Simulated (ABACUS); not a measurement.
# CaC2 (I4/mmm) in ABACUS: single point with PBEsol

Aim: the single point of CaC2 with PBEsol.

All numbers are computed with ABACUS 3.10.1; they aren't measurements. Logs are shortened: lines on timing, memory, paths and dates and some standing lists are left out, and cuts for length are marked.

## 1. The crystal as given

It takes space group I4/mmm (No. 139, tetragonal). The conventional cell has a = 3.869 Å, b = 3.869 Å, c = 6.404 Å, α = 90.00°, β = 90.00°, γ = 90.00°. Ca (site symmetry 4/mmm) is surrounded by 10 C at 2.58 to 2.81 Å. C (site symmetry 4mm) has 1 C at 1.25 Å as nearest neighbours.

The cell comes from a database or a generator and needn't be the stable form of this composition.

## 2. Single point, PBEsol

File INPUT:

```
INPUT_PARAMETERS
suffix              CaC2
calculation         scf
basis_type          pw
pseudo_dir          ./
symmetry            1
dft_functional      pbesol
ecutwfc             82
pseudo_rcut         7
nspin               1
nbands              19
ks_solver           dav
smearing_method     fd
smearing_sigma      0.00367493
scf_thr             1e-08
scf_nmax            100
mixing_type         broyden
mixing_beta         0.7
cal_force           1
cal_stress          1
out_chg             1
kpar                4
```

File STRU:

```
ATOMIC_SPECIES
Ca 40.0780 20_Ca_10_2.3_2.7_pbe_n_v1.0.upf
C 12.0110 06_C_4_1.2_1.2_pbe_n_v1.0.upf

LATTICE_CONSTANT
7.9585381171

LATTICE_VECTORS
-0.4592922145 0.4592922145 0.7603297465
0.4592922145 -0.4592922145 0.7603297465
0.4592922145 0.4592922145 -0.7603297465

ATOMIC_POSITIONS
Cartesian

Ca
0.0
1
0.0000000000 0.0000000000 0.0000000000 1 1 1

C
0.0
2
0.0000000000 0.0000000000 0.6114682525 1 1 1
0.0000000000 0.0000000000 0.9091912404 1 1 1
```

File KPT:

```
K_POINTS
0
Gamma
8 8 8 0 0 0
```

Potentials or basis: SPMS ONCV 1.0 PBE, plane waves.

Run with:

```
$ OMP_NUM_THREADS=1 mpirun -np 4 abacus > log
```

running log:

```text
ABACUS v3.10.1

               Atomic-orbital Based Ab-initio Computation at UStc

 ------------------------------------------------------------------------------------

 READING GENERAL INFORMATION
                           global_out_dir = OUT.CaC2/
                           global_in_card = INPUT
                               pseudo_dir = ./
                              orbital_dir =
                                    DSIZE = 4
                                    GSIZE = 1

 READING UNITCELL INFORMATION
                                    ntype = 2
                  lattice constant (Bohr) = 7.95854
              lattice constant (Angstrom) = 4.21148

 READING ATOM TYPE 1
                               atom label = Ca
                      L=0, number of zeta = 1
                      L=1, number of zeta = 1
                      L=2, number of zeta = 1
             number of atom for this type = 1

 READING ATOM TYPE 2
                               atom label = C
                      L=0, number of zeta = 1
                      L=1, number of zeta = 1
                      L=2, number of zeta = 1
             number of atom for this type = 2

                        TOTAL ATOM NUMBER = 3
CARTESIAN COORDINATES ( UNIT =       7.958538117100 Bohr ).
    atom                   x                   y                   z     mag                  vx                  vy                  vz
tauc_Ca1            0.0000000000        0.0000000000        0.0000000000  0.0000        0.0000000000        0.0000000000        0.0000000000
tauc_C1            0.0000000000        0.0000000000        0.6114682525  0.0000        0.0000000000        0.0000000000        0.0000000000
tauc_C2            0.0000000000        0.0000000000        0.9091912404  0.0000        0.0000000000        0.0000000000        0.0000000000

                          Volume (Bohr^3) = 323.4
                             Volume (A^3) = 47.9229

 Lattice vectors: (Cartesian coordinate: in unit of a_0)
            -0.459292           +0.459292            +0.76033
            +0.459292           -0.459292            +0.76033
            +0.459292           +0.459292            -0.76033
 Reciprocal vectors: (Cartesian coordinate: in unit of 2 pi/a_0)
                   +0            +1.08863           +0.657609
             +1.08863                  +0           +0.657609
             +1.08863            +1.08863                  +0
 The esolver type has been set to : ksdft_pw

                PAO radial cut off (Bohr) = 7

 Read in pseudopotential file is 20_Ca_10_2.3_2.7_pbe_n_v1.0.upf
                     pseudopotential type = NC
          exchange-correlation functional = PBE
                 nonlocal core correction = 1
                        valence electrons = 10
                                     lmax = 2
                           number of zeta = 3
[... 5 lines left out ...]
                           L of projector = 2
                           L of projector = 2
 XC functional updated to : pbesol
[... 177 lines left out ...]
 projector 2 L=0
 projector 3 L=1
 projector 4 L=1
      TOTAL NUMBER OF NONLOCAL PROJECTORS = 34

 Init Non-Local PseudoPotential table :
 Init Non-Local-Pseudopotential done.

                                     npwx = 4081

 Make real space PAO into reciprocal space.
       max mesh points in Pseudopotential = 701
     dq(describe PAO in reciprocal space) = 0.01
                                    max q = 1091

 number of pseudo atomic orbitals for Ca is 3
WARNING: norm of atomic wavefunction # 3 of atomic type Ca is 0.978323, renormalized

 number of pseudo atomic orbitals for C is 2
WARNING: norm of atomic wavefunction # 1 of atomic type C is 0.999989, renormalized
WARNING: norm of atomic wavefunction # 2 of atomic type C is 0.999518, renormalized

 -------------------------------------------
 SELF-CONSISTENT
 -------------------------------------------
                                 init_chg = atomic

 PW ALGORITHM --------------- ION=   1  ELEC=   1--------------------------------

 Density error is 0.526649013611
                          Error Threshold = 0.01
----------------------------------------------------------
     Energy           Rydberg                 eV
----------------------------------------------------------
 E_KohnSham     -101.2710443450      -1377.8632455033
 E_Harris       -100.4454982137      -1366.6311141546
 E_Fermi        0.3042561862         4.1396177836
----------------------------------------------------------
[... 63 lines left out ...]
 Density error is 1.44504441066e-09
                          Error Threshold = 1.52761948319e-10
----------------------------------------------------------
     Energy           Rydberg                 eV
----------------------------------------------------------
 E_KohnSham     -101.4209891600      -1379.9033493727
 E_KS(sigma->0) -101.4209891559      -1379.9033493164
 E_Harris       -101.4209944668      -1379.9034215749
 E_band         -11.1297653676       -151.4282264028
 E_one_elec     -30.0335102125       -408.6268698310
 E_Hartree      20.9177968094        284.6012262139
 E_xc           -22.9841567048       -312.7154949096
 E_Ewald        -69.3211190439       -943.1622107334
 E_entropy(-TS) -0.0000000083        -0.0000001125
 E_descf        0.0000000000         0.0000000000
 E_exx          0.0000000000         0.0000000000
 E_Fermi        0.4094421862         5.5707467336
----------------------------------------------------------

 charge density convergence is achieved
 final etot is -1379.9033494 eV
 EFERMI = 5.5707467336 eV

 STATE ENERGY(eV) AND OCCUPATIONS    NSPIN == 1
 1/15 kpoint (Cartesian) = 0.0000 0.0000 0.0000 (4081 pws)
       1       -33.9915     0.00390625
       2       -15.0230     0.00390625
       3       -15.0230     0.00390625
       4       -14.8978     0.00390625
       5       -8.00141     0.00390625
       6        2.22595     0.00390625
[... 104 lines left out ...]
       6        1.31981      0.0312500
[... 11 lines left out ...]
      18        16.8101        0.00000
      19        18.2791        0.00000

[... levels at 9 further k points ...]

------------------------------------------------------------------------------------------
 TOTAL-FORCE (eV/Angstrom)
------------------------------------------------------------------------------------------
                       Ca1         0.0000000000         0.0000000000         0.0000000000
                        C1         0.0000000000         0.0000000000        -0.7185114515
                        C2         0.0000000000         0.0000000000         0.7185114515
------------------------------------------------------------------------------------------

----------------------------------------------------------------
 TOTAL-STRESS (KBAR)
----------------------------------------------------------------
       -18.2002325852         0.0000000000        -0.0000000000
         0.0000000000       -18.2002325852         0.0000000000
        -0.0000000000        -0.0000000000        -0.6190903498
----------------------------------------------------------------
 TOTAL-PRESSURE: -12.339852 KBAR

 --------------------------------------------
 !FINAL_ETOT_IS -1379.9033493726749384 eV
 --------------------------------------------
```

stdout:

```text
ABACUS v3.10.1

               Atomic-orbital Based Ab-initio Computation at UStc

 dft_functional readin is: pbesol
 dft_functional in pseudopot file is: PBE
 Please make sure this is what you need
[... 37 lines left out ...]
 DA7     -1.37990335e+03  -1.32565212e-07   1.4450e-09   1.71
----------------------------------------------------------------
 TOTAL-STRESS (KBAR)
----------------------------------------------------------------
       -18.2002325852         0.0000000000        -0.0000000000
         0.0000000000       -18.2002325852         0.0000000000
        -0.0000000000        -0.0000000000        -0.6190903498
----------------------------------------------------------------
 TOTAL-PRESSURE: -12.339852 KBAR
```

Wall time 13 s (4 MPI ranks of Intel Xeon 6975P-C (Granite Rapids), shared host); peak memory 0.44 GiB.

What came out:

```yaml
Free_energy: -1379.9033 eV
Pressure: -1.2 GPa
Largest_force: 0.719 eV/Å
Band_gap_on_the_k_mesh: 1.20 eV, indirect (least direct gap 2.26 eV)
```

Forces in eV/Å, atoms in the order of the input:
```
Ca   0.000  0.000  0.000
C    0.000  0.000 -0.719
C    0.000  0.000  0.719
```

Caveat: the potentials were made for another functional, which shifts forces and pressure. Expect the measured gap to be larger: semilocal functionals such as PBEsol lack the derivative discontinuity.

## 3. For comparison

An earlier run on the cell as given: functional PBEsol; potentials or basis PseudoDojo NC SR 0.4.1 PBEsol standard; cutoff 1116 eV; density cutoff 4463 eV; basis plane waves; k mesh 10 × 10 × 10; occupations fermi-dirac, width 0.05 eV; no spin polarisation.

- Pressure: -1.2 GPa
- Largest force: 0.757 eV/Å
- Band gap on the k mesh: 1.21 eV, indirect (least direct gap 2.26 eV)
